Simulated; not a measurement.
Working through a scan of one input key of SrGaSnH, space group P3m1

Computed with an electronic-structure code through its Python package.

The cells in order, each with its output:

**Cell 1**
```python
import dft as az
from tabulate import tabulate
```

**Cell 2**
```python
crystal = (
    az.Lattice.from_parameters(4.4829, 4.4829, 5.1912, alpha=90.0, beta=90.0, gamma=120.0)
    .atom("Sr", (0.0, 0.0, 0.0))
    .atom("Ga", (2 / 3, 1 / 3, 0.6006))
    .atom("Sn", (1 / 3, 2 / 3, 0.4521))
    .atom("H", (2 / 3, 1 / 3, 0.9366))
)
```

**Cell 3**
```python
crystal.resolved().tree()["lattice"]
```
Output:
```text
((4.4829, 0.0, 0.0), (-2.241449999999999, 3.88230528262526, 0.0),
 (3.17869323186687e-16, 5.505658179268736e-16, 5.191200000000001))
```

**Cell 4**
```python
job = crystal.calculation()
job = job.functional("r2scan").basis(500)
job = job.kpoints(density=3.1)
job = job.occupations("Fermi-Dirac", width=0.1)
job = job.band_table()
typed = job.input()
rows = []
for value in [1, 2, 3]:
    edited = typed.set(az.key.basis.xc_grid, value)
    r = az.Session.from_dict(edited).plan().execute().report
    rows.append((value, r["free_energy_ev"], r["n_iterations"], len(r["eigenvalues_ev"][0]) if "eigenvalues_ev" in r else 0))
print(tabulate(rows, headers=["xc grid", "F eV", "iterations", "bands listed"], floatfmt=".4f", tablefmt="plain"))
```
Output:
```text
  xc grid         F eV    iterations    bands listed
        1  -13402.1814             7              23
        2  -13402.1809             7              23
        3  -13402.1811             7              23
```

Reading the output:
- Total energies depend on the potentials; only differences at equal settings carry meaning. A total without «per atom» is that of the cell as typed.
- The structure is a deposited one; some such entries were measured under pressure or heat, so a shift against it needn't be the functional's error alone.
- Hardware and time: 33 s on 1 thread of Arm Neoverse V1 (shared host), peak memory 0.49 GiB.

(Lines on the test bed's own set-up are left out of the output.)
